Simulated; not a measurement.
**EuS: equation of state with BLYP**

**The experiment to reproduce.**

From “Crystal-field mediated electronic transitions of EuS up to 35 GPa”, 2022, pmc:8786971, for a bulk crystal of EuS: bulk modulus 61.5 ± 0.5 GPa.

The system is EuS.

```
Eu S
1.0
     0.00000    2.97850    2.97850
     2.97850    0.00000    2.97850
     2.97850    2.97850    0.00000
Eu S
1 1
Direct
  0.00000 0.00000 0.00000
  0.50000 0.50000 0.50000
```

- Program: an electronic-structure code
- Task: equation of state
- Functional: BLYP
- Potentials or basis: built-in PAW
- Cutoff: 420 eV
- Density cutoff: 1680 eV
- k mesh: 8 × 8 × 8
- Occupations: fermi-dirac, width 0.05 eV
- Spin: collinear spin, ferromagnetic start
- Starting moments: [7.0, 0.0] μB

```
Equilibrium volume                      : 26.82 Å³/atom
Bulk modulus                            : 45 GPa
Pressure derivative of the bulk modulus : 4.3
```

Energy against volume, from the lowest point:
```tsv
volume (Å³/atom)	energy (meV/atom)
24.838	23.73
25.367	12.25
25.895	4.75
26.424	0.78
26.952	0.00
27.481	2.11
28.009	6.81
```

All runs of the series together: 19 s on 2 threads of Arm Neoverse V2 (shared host).

Measured bulk modulus of EuS: 61.5 GPa (quoted in “Crystal-field mediated electronic transitions of EuS up to 35 GPa”, 2022, pmc:8786971). This calculation gives 45 GPa (-26.2 %). The fit is for a static lattice scaled at fixed shape and fixed fractional positions.

Caveat: the potentials were made for another functional, which shifts forces and pressure; without U or exact exchange the f levels are misplaced, which can close gaps and shift moments and volumes. BLYP gives volumes clearly too large for solids.
